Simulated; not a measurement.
# Energy ranking of OsO2 structures

Level of theory: DFT PBE+D3(BJ), scalar-relativistic, plane waves, PAW. Settings: cutoff 420 eV, Γ-centred meshes spaced at most about 0.3 Å⁻¹, and about 0.25 Å⁻¹ or finer for metals (2π included), Gaussian smearing. No spin polarisation.

Energies over the elements count from the elements' standard structures at the same level (O₂ as a molecule), with no fitted energy shifts.

Temperature and zero-point effects are left out. Larger cells and other orderings weren't all tried, so the list isn't exhaustive. These runs have no spin–orbit coupling, which can matter for Os. A magnetic state wasn't ruled out in cells without spin, among them P4_2/mnm.

Invented guesses and database cells were relaxed alike, and ends that match in structure were merged. ΔE counts from the first row. Coordination counts O atoms around Os (those within 1.25 times the shortest such distance or 1.15 times the sum of covalent radii). The ends were matched against large subsets of the Crystallography Open Database and the Materials Project, so a missing match doesn't prove that a structure is unreported.

```json
{"#": "1", "reached from": "a Materials Project cell", "type and space group": "rutile, P4_2/mnm (No. 136)", "atoms": "6", "Å³/atom": "10.7", "coordination": "Os 6", "ΔE (meV/atom)": "0", "gap on mesh (eV)": "0.00", "in databases": "Materials Project, matches COD"}
{"#": "2", "reached from": "close-packed anion layers stacked AB", "type and space group": "cadmium iodide, P-3m1 (No. 164)", "atoms": "3", "Å³/atom": "11.3", "coordination": "Os 6", "ΔE (meV/atom)": "374", "gap on mesh (eV)": "0.00", "in databases": "no match"}
{"#": "3", "reached from": "sheets of the PdN2 type stacked in turn", "type and space group": "Cmmm (No. 65)", "atoms": "3", "Å³/atom": "15.6", "coordination": "Os 2", "ΔE (meV/atom)": "1978", "gap on mesh (eV)": "0.00", "in databases": "no match"}
```

The lowest: Space group P4_2/mnm (No. 136), tetragonal, a = 4.487 Å, c = 3.199 Å. Os is surrounded by 6 O at 1.96–2.01 Å; O has 3 Os at 1.96–2.01 Å. Its energy over the elements is −0.90 eV/atom. It is a structure that the Crystallography Open Database (COD) lists.

Space group P4_2/mnm (No. 136). a = 4.487 Å, b = 4.487 Å, c = 3.199 Å, α = 90.00°, β = 90.00°, γ = 90.00°
| atom | site | symmetry | x | y | z |
| --- | --- | --- | --- | --- | --- |
| Os | 2a | m.mm | 0.0000 | 0.0000 | 0.0000 |
| O | 4f | m.2m | 0.3083 | 0.3083 | 0.0000 |

The second: Space group P-3m1 (No. 164), trigonal, a = 2.763 Å, c = 5.116 Å. Os is surrounded by 6 O at 2.05 Å; O has 3 Os at 2.05 Å. Counting O atoms around Os, the first and the second both have Os 6. Cells relaxed within their symmetry can be saddle points. Some structure types and database cells were kept out of the candidates from the start, so a known form may be missing.
